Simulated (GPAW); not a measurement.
Al:

```xyz
1
Lattice="-1.5759 1.6569 1.6580 1.4795 -1.5976 1.5023 1.6145 1.6362 -1.5987" Properties=species:S:1:pos:R:3 pbc="T T T"
Al    0.0000    0.0000    0.0000
```

This isn't the form of Al at room conditions, which is fcc.

The cell isn't the ideal one: cell sheared at random, sigma 0.03, atoms nudged by 0.01 Å.

| Property | Result |
| --- | --- |
| Program | GPAW 26.7.0 |
| Task | relaxation of cell and atoms |
| Functional | PBEsol |
| Dispersion | D4 |
| Potentials or basis | PAW data sets generated in the run's folder for this functional |
| Cutoff | 600 eV |
| Basis | pw |
| k mesh | 8 × 9 × 8 |
| Occupations | fermi-dirac, width 0.05 eV |
| Spin | no spin polarisation |

At the start: pressure 0.8 GPa; volume 16.08 Å³/atom.

**Question.** How do energy, volume and symmetry change on relaxing?

**Answer.** Over 29 steps the energy falls by 132.2 meV/atom and the volume is 15.90 Å³/atom (-1.1 %); space group Fmmm (No. 69, to 0.05 Å).

Step by step:
```tsv
step	energy change (eV)	largest force (eV/Å)	pressure (GPa)	volume (Å³)
1	0.0000	0.0000	0.79	16.08
2	-0.0067	0.0000	0.35	16.13
3	-0.0198	0.0000	-0.64	16.25
4	-0.0337	0.0000	-0.95	16.35
5	-0.0399	0.0000	-0.77	16.33
6	-0.0684	0.0000	0.26	16.13
7	-0.0737	0.0000	0.10	16.14
8	-0.0526	0.0000	0.33	16.23
9	-0.0829	0.0000	-0.25	16.18
10	-0.0844	0.0000	-0.21	16.16
11	-0.0913	0.0000	-0.31	16.13
12	0.0156	0.0000	4.76	15.75
13	-0.0989	0.0000	-0.47	16.11
14	-0.1069	0.0000	-0.51	16.08
15	-0.0149	0.0000	2.65	15.92
16	-0.1112	0.0000	-0.56	16.06
17	-0.1126	0.0000	-0.41	16.03
18	-0.1096	0.0000	0.33	15.90
19	-0.1169	0.0000	-0.02	15.96
20	-0.1182	0.0000	0.03	15.95
21	-0.1194	0.0000	0.01	15.95
22	-0.1200	0.0000	-0.11	15.96
23	-0.1220	0.0000	-0.42	16.00
24	-0.1267	0.0000	-0.68	15.99
25	-0.1289	0.0000	-0.31	15.93
26	-0.1283	0.0000	-0.56	15.99
27	-0.1304	0.0000	-0.30	15.93
28	-0.1317	0.0000	-0.09	15.89
29	-0.1322	0.0000	-0.12	15.90
```

Final structure:
```
Al
1.0
    -1.41943    2.05952    1.37960
     1.37390   -1.99843    1.41179
     1.41646    2.02181   -1.43248
Al
1
Direct
  0.00000 0.00000 0.00000
```

Caveat: the real-space grid changes only in steps as the cell moves; pairwise dispersion overbinds metals, which lowers pressure and volume.

Timing: the PBEsol+D4 cell relaxation behind this took 4.6 min of wall time on one thread of Intel Xeon 6975P-C (Granite Rapids). The host was shared, so the time is rough.
